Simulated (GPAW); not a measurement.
A run of GPAW 26.7.0 is set up as follows.

Contents of run.py:

```python
from ase import Atoms
from ase.filters import FrechetCellFilter
from ase.io import write
from ase.optimize import BFGS
from ase.units import GPa
from gpaw import GPAW, PW, setup_paths

setup_paths.insert(0, '.')

atoms = Atoms(['Te', 'Sn'],
              cell=[[0.0, 3.611146, 3.611146],
                    [3.611146, 0.0, 3.611146],
                    [3.611146, 3.611146, 0.0]],
              scaled_positions=[[0.25, 0.25, 0.25],
                                [0.0, 0.0, 0.0]],
              pbc=True)

calc = GPAW(mode=PW(600),
            xc='PBEsol',
            kpts={'size': (7, 7, 7), 'gamma': True},
            occupations={'name': 'fermi-dirac', 'width': 0.05},
            nbands=19,
            convergence={'density': 1e-05, 'forces': 0.0001},
            maxiter=150,
            txt='gpaw.txt')
atoms.calc = calc
opt = BFGS(FrechetCellFilter(atoms, scalar_pressure=20 * GPa), trajectory='relax.traj', logfile='-')
done = opt.run(fmax=0.02, steps=60)
calc.write('gs.gpw')
write('result.traj', atoms)
print('Converged:', done)
print('Cell:', atoms.cell.cellpar().round(4))
print('Volume:', round(atoms.get_volume(), 4))
print(atoms.get_scaled_positions().round(5))
```

Potentials or basis: PAW data sets generated in the run's folder for this functional, pw.

Launch:

```bash
$ gpaw-setup -f PBEsol Sn Te
$ OMP_NUM_THREADS=1 python run.py
```

Question: Estimate the band gap on the k mesh.

Answer: None (metal or under the smearing width).

Question: What does it give for the relaxed volume?

Answer: 30.62 Å³/atom.

Question: Predict the relaxed cell.

Answer: a = 4.424 Å, b = 4.424 Å, c = 4.424 Å, α = 60.00°, β = 60.00°, γ = 60.00°.

Final structure:
```xyz
2
Lattice="0.0000 3.1283 3.1283 3.1283 0.0000 3.1283 3.1283 3.1283 0.0000" Properties=species:S:1:pos:R:3 pbc="T T T"
Te    1.5642    1.5642    1.5642
Sn    0.0000    0.0000    0.0000
```

Caveat: the real-space grid changes only in steps as the cell moves; the volume moved by over 15 % at a fixed basis, so the end points are rough. Spin-orbit coupling is left out, which matters for the levels of Te.

The PBEsol cell relaxation behind this (2 atoms in its input) took 60 s (wall time) on one thread of Arm Neoverse V2. The host was shared with other jobs, which can slow a run.
